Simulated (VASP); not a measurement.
The system is CaCl2.

```
Ca Cl
1.0
     6.40524    0.00000    0.00000
     0.00000    6.40524    0.00000
     0.00000    0.00000    4.18433
Ca Cl
2 4
Direct
  0.00000 0.00000 0.00000
  0.50000 0.50000 0.50000
  0.19680 0.80320 0.50000
  0.30320 0.30320 0.00000
  0.80320 0.19680 0.50000
  0.69680 0.69680 0.00000
```

The cell comes from a database or a generator and needn't be the stable form of this composition.

Base run:

- Program: VASP 6.6.1
- Functional: MS2
- Potentials or basis: VASP PAW PBE potentials, release 64 (Ca_sv, Cl)
- Cutoff: 520 eV
- k mesh: 4 × 4 × 7
- Occupations: fermi-dirac, width 0.05 eV
- Spin: no spin polarisation

Its results: band gap on the k mesh 6.03 eV, direct; pressure 0.2 GPa; largest force 0.008 eV/Å.

The run is repeated on the same cell with these changes: functional from MS2 to PBE; occupations from fermi-dirac, width 0.05 eV to gaussian, width 0.012 eV. What comes out?

Band gap on the k mesh 5.36 eV, direct; pressure 0.7 GPa; largest force 0.006 eV/Å.

Caveats: the PAW data sets were made with another functional, which shifts forces and pressure a little (some runs); an odd mesh through Γ misses points on the zone boundary, where band edges often lie (some runs).

Wall time of the runs with 6 atoms in the input: PBE single point, 44 s; MS2 band structure, 11 min. They ran on one MPI rank of Intel Xeon 6975P-C (Granite Rapids). Launch command: `mpirun -np 1 vasp_std > vasp.out`. This isn't a like-for-like benchmark. The hosts were shared, so the times are rough.
